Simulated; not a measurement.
Here is a calculation.

File input.yaml:

```yaml
crystal:
  lattice:
    - [3.091102, -2.626306, 0.0]
    - [3.091102, 2.626306, 0.0]
    - [-2.800159, 0.0, 5.130743]
  atoms:
    - { symbol: Nb, position: [0.150302, 0.229092, 0.295059] }
    - { symbol: Nb, position: [0.770908, 0.849698, 0.704941] }
    - { symbol: O, position: [0.362684, 0.791066, 0.353734] }
    - { symbol: O, position: [0.762114, 0.88408, 0.036049] }
    - { symbol: O, position: [0.11592, 0.237886, 0.963951] }
    - { symbol: O, position: [0.208934, 0.637316, 0.646266] }
    - { symbol: O, position: [0.71714, 0.28286, 0.5] }
hamiltonian:
  xc: revpbe
  pseudopotentials: { kind: paw }
  dispersion: d4
kpoints:
  mp_grid: { grid: [7, 7, 5] }
scf:
  occupations: { method: fermi_dirac, width: 0.05 }
output:
  forces: true
  stress: true
  eigenvalues: true
relax:
  f_tol: 0.01
  max_steps: 40
  cell: { stress_tol: 0.05 }
```

Potentials or basis: built-in PAW.

Launch:

```sh
$ dft run input.yaml --threads 4 --pin off --max-ram 11264MiB --backend cpu --events-out ev --progress --plain --runs-dir out
```

Question: Estimate the relaxed volume.

Answer: 11.27 Å³/atom.

Question: What does it give for the band gap on the k mesh?

Answer: 2.02 eV, indirect (least direct gap 2.58 eV).

Question: What does it give for the relaxed cell?

Answer: a = 3.968 Å, b = 3.968 Å, c = 5.736 Å, α = 110.77°, β = 110.77°, γ = 80.54°.

Final structure:
```xyz
7
Lattice="3.0275 -2.5650 0.0229 3.0275 2.5650 0.0229 -2.7046 0.0000 5.0583" Properties=species:S:1:pos:R:3 pbc="T T T"
Nb    0.3558    0.2111    1.4914
Nb    2.9946    0.2111    3.6126
O     2.5420    1.0835    1.7982
O     4.8768    0.3272    0.2342
O    -1.5264    0.3272    4.8698
O     0.8084    1.0835    3.3058
O     1.6752   -1.1300    2.5520
```

Caveat: odd divisions of the mesh miss points on the zone boundary, where band edges often lie, so the gap on the mesh can be too wide; the plane-wave basis is chosen anew once the cell has moved, so the energies of steps on either side of that aren't comparable; the pressure holds a Pulay correction of +0.7 GPa for the finite cutoff; the PAW data sets come from PBE, with cores solved anew for the run's functional, which leaves a small shift of forces and pressure. Expect the measured gap to be larger: semilocal functionals such as revPBE lack the derivative discontinuity.

The revPBE+D4 cell relaxation behind this (7 atoms in its input) took 44 s on 4 threads of Intel Xeon 6975P-C (Granite Rapids), with a peak memory of 0.51 GiB. The host was shared with other jobs. The program was a development build.
